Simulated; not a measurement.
# HfTeS under changes of volume

One of the cells (27.761 Å³/atom); the others are scaled copies at fixed shape and fractional positions:

```
Hf Te S
1.0
     3.81538    0.00000    0.00000
    -1.90769    3.30422    0.00000
     0.00000    0.00000    6.60612
Hf Te S
1 1 1
Cartesian
  0.0000 2.2028 0.1973
  0.0000 0.0000 4.9376
  1.9077 1.1014 1.4713
```

The cell comes from a database or a generator and needn't be the stable form of this composition.

```yaml
Program: an electronic-structure code
Functional: PBEsol
Potentials_or_basis: all-electron LAPW, scalar-relativistic
Cutoff: 254 eV (chosen from the basis error)
Basis_error_allowed: 0.001 eV/atom
k_mesh: 8 × 8 × 4
Occupations: fermi-dirac, width 0.05 eV
Spin: no spin polarisation
```

```csv
volume (Å³/atom),energy over the lowest point (meV/atom),pressure (GPa),largest force (eV/Å)
26.095,?,?,?
26.650,1.05,1.1,0.581
27.206,0.00,-0.5,0.315
27.761,4.19,-1.9,0.134
28.316,13.08,-3.2,0.263
28.871,26.22,-4.4,0.444
29.426,43.19,-5.4,0.611
```

Problem. What does the run at 26.095 Å³/atom give?

Solution. Energy over the lowest point 7.95 meV/atom; pressure 2.9 GPa; largest force 0.864 eV/Å.

Worked out: A Birch-Murnaghan fit of order 3 (a polynomial in V^(-2/3)) to the other rows has its minimum at 27.03 Å³/atom with B0 = V·E''(V) = 76 GPa and B' = 4.1 at fixed shape and positions, which overstates the stiffness. It gives 7.90 meV/atom at 26.095 Å³/atom, against the run's 7.95, and -dE/dV = 2.9 GPa, against 2.9.

Energies are extrapolated to zero smearing.

Caveats: this functional lacks dispersion, which binds the layers, so the pressure and a relaxed spacing across them are unreliable.

The runs don't all hold the same shells in valence.

Run times: 7 timed runs behind this (PBEsol single point; inputs of 3 atoms) needed 27 to 30 s of wall time each (median 28 s), on 2 threads of Arm Neoverse V1. Launch command: `dft run input.yaml --threads 2 --pin off --max-ram 8192MiB --backend cpu --events-out ev --progress --plain --runs-dir out`. The hosts were shared with other jobs. The program was a development build.
